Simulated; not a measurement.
Input for the program (plane-wave DFT, PAW):

```yaml
crystal:
  lattice:
    - [3.053, 0.0, 0.0]
    - [0.0, 3.053, 0.0]
    - [0.0, 0.0, 3.389]
  atoms:
    - { symbol: Ta, position: [0.5, 0.5, 0.5] }
    - { symbol: Ru, position: [0.0, 0.0, 0.0] }
basis:
  ecutwfc: 420
kpoints:
  mp_grid: { grid: [6, 6, 6] }
hamiltonian:
  xc: pbe
scf:
  occupations: { method: gaussian, width: 0.1 }
output:
  forces: true
  stress: true
  eigenvalues: true
```

It can be run as
```bash
dft run input.yaml --threads 1 --pin off --backend cpu --events-out ev --progress --plain --runs-dir out  # memory cap (--max-ram) not shown
```

Theory: DFT PBE, scalar-relativistic, plane waves, PAW.

From the run's log, abridged (iterations and final results):

```
SCF iter   1: F=—  HF=-15811.559454 eV  |F-HF|=—  |Δ(HF+E_count)|=         —  Δρ=5.41e-3  dr2=6.03e-3  ethr=1.77e-3  ⟨swp⟩=5.0  Hψ=3239  notcnv=0
SCF iter   2: F=—  HF=-15811.559378 eV  |F-HF|=—  |Δ(HF+E_count)|=   7.56e-5  Δρ=2.94e-3  dr2=1.98e-3  ethr=2.08e-5  ⟨swp⟩=2.0  Hψ=1462  notcnv=0
SCF iter   3: F=—  HF=-15811.559075 eV  |F-HF|=—  |Δ(HF+E_count)|=   3.03e-4  Δρ=3.32e-4  dr2=2.44e-5  ethr=6.83e-6  ⟨swp⟩=2.3  Hψ=1064  notcnv=0
SCF iter   4: F=—  HF=-15811.559097 eV  |F-HF|=—  |Δ(HF+E_count)|=   2.22e-5  Δρ=1.03e-4  dr2=9.36e-7  ethr=8.42e-8  ⟨swp⟩=2.0  Hψ=1336  notcnv=0
SCF iter   5: F=-15811.559098 eV  HF=-15811.559098 eV  |F-HF|=4.65e-8  |Δ(HF+E_count)|=   4.83e-7  Δρ=2.18e-5  dr2=9.91e-8  ethr=3.23e-9  ⟨swp⟩=2.0  Hψ=1285  notcnv=0
SCF iter   6: F=-15811.559098 eV  HF=-15811.559098 eV  |F-HF|=3.21e-9  |Δ(HF+E_count)|=   1.37e-8  Δρ=4.32e-6  dr2=4.71e-9  ethr=3.42e-10  ⟨swp⟩=3.5  Hψ=3134  notcnv=0
SCF 1 converged in 6 iterations: F = -15811.559098 eV  dr2 = 4.71e-9
SCF converged after 6 iterations
Free energy (F): -15811.559098 eV
Harris-Foulkes:  -15811.559098 eV  (|F-HF|=3.21e-9)
Internal energy: -15811.549510 eV  (E = F + TS)
E sigma→0 (E₀):  -15811.554304 eV
Entropy (-TS):   -0.009588 eV (-4.794 meV/atom)
Fermi energy:    21.514869 eV
--- Per-component energies (eV) ---
  E_band       = -171.313416
  E_kinetic    = 880.632458
  E_local      = -1923.223163  (includes V_loc(G=0)·N_el)
  E_nonlocal   = 357.341432
  E_hartree    = 646.261302
  E_xc         = -409.483470
  E_vxc        = -443.871831  (∫ρ·V_xc dr)
  E_paw        = -11857.363908  (= ΣΔE_a)
  E_vpaw       = -334.713322  (= ΣTr[D̂ρ^β])
  E_aug_tail   = -0.000023  (compensation charges beyond the density's cutoff)
  E_ewald      = -3505.714138
  E_smearing   = -0.009588  (= −TS)
--- Forces (eV/Å), atoms counted from 1 ---
  atom   1  Ta     0.00000000     0.00000000     0.00000000
  atom   2  Ru     0.00000000     0.00000000     0.00000000
--- Stress (GPa, compression-positive) ---
        2.485735       0.000000       0.000000
        0.000000       2.485735       0.000000
        0.000000       0.000000       3.555689
  P = ⅓ Tr σ = 2.8424 GPa (28.424 kbar)
--- Band table (eV; the first three rows and the last of 40) ---
  k-point 0: bands = ["-51.5413", "-46.8992", "-21.5428", "-21.4950", "-21.4950", "-13.3209", "-13.1990", "-13.1990", "12.7947", "15.5928", "15.8094", "19.0668", "19.0668", "19.9115", "21.8970", "23.2397", "25.7973", "25.9028", "25.9028"]
  k-point 1: bands = ["-51.5401", "-46.8989", "-21.5513", "-21.4922", "-21.4922", "-13.3710", "-13.2018", "-13.2018", "13.3217", "15.9419", "16.0734", "19.1481", "19.1481", "20.0522", "21.2926", "23.1274", "24.6860", "24.6860", "25.5000"]
  k-point 2: bands = ["-51.5375", "-46.8985", "-21.5681", "-21.4867", "-21.4867", "-13.4701", "-13.2075", "-13.2075", "14.7007", "16.6165", "16.8144", "19.3933", "19.3933", "19.9500", "20.3770", "22.3140", "23.0264", "23.0264", "24.8781"]
  k-point 39: bands = ["-51.5128", "-46.8536", "-21.6278", "-21.6278", "-21.5496", "-13.6063", "-13.6063", "-13.4268", "17.5739", "18.0031", "18.0031", "18.2536", "18.9084", "18.9084", "21.0649", "21.7147", "25.2587", "26.6368", "29.0514"]
```

The run converged.

The k mesh is coarse. Spin–orbit coupling is left out, which can shift energies with elements as heavy as these.

Timing: a run of the PBE single point behind this (2 atoms in its input) took 2.2 s (wall time) on one thread of Arm Neoverse V1. The host was shared with other jobs. The program was a development build.
